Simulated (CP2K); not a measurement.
Crystal: ZrS.

```
CELL_PARAMETERS angstrom
3.71231 0.00000 0.00000
1.85616 3.21496 0.00000
1.85616 1.07165 3.03109
ATOMIC_POSITIONS crystal
Zr 0.00000 0.00000 0.00000
S 0.50000 0.50000 0.50000
```

- Program: CP2K 2026.2
- Task: single point
- Functional: PBE
- Potentials or basis: POTENTIAL_UZH Zr GTH-PBE-q12, S GTH-PBE-q6; TZVP-MOLOPT-PBE-GTH basis
- Density cutoff: 6123 eV
- k mesh: 9 × 9 × 9
- Occupations: fermi-dirac, width 0.05 eV
- Spin: no spin polarisation

On this cell: pressure -1.1 GPa; largest force zero by symmetry; band gap on the k mesh none (metal or under the smearing width).

The same run follows on a disturbed copy (atoms moved at random, drawn with an rms of 0.05 Å):

```xyz
2
Lattice="3.7123 0.0000 0.0000 1.8562 3.2150 0.0000 1.8562 1.0717 3.0311" Properties=species:S:1:pos:R:3 pbc="T T T"
Zr    0.0217    0.0318   -0.0449
S     3.6961    2.1134    1.4982
```

Question: What changes?

Answer: The energy (extrapolated to zero smearing) moves by +7.1 meV/atom; pressure -0.8 GPa; largest force 0.376 eV/Å; band gap on the k mesh none (metal or under the smearing width).

Forces on the atoms (eV/Å):
```
Zr  -0.189 -0.294  0.137
S    0.189  0.294 -0.137
```

Stress tensor (GPa, compression positive):
```
-0.62  0.24 -0.48
 0.24 -1.01 -0.07
-0.48 -0.07 -0.70
```

Caveats: the basis of atomic orbitals isn't converged, which shifts pressures, moduli and gaps.

Time and hardware: of two timed runs behind this (PBE single point; inputs of 2 atoms), the shorter took 63 s of wall time and the longer 89 s, on one thread of Arm Neoverse V1. Launch command: `OMP_NUM_THREADS=1 cp2k.psmp -i zrs_scf.inp -o zrs_scf.out`. The hosts were shared with other jobs, which can slow a run.
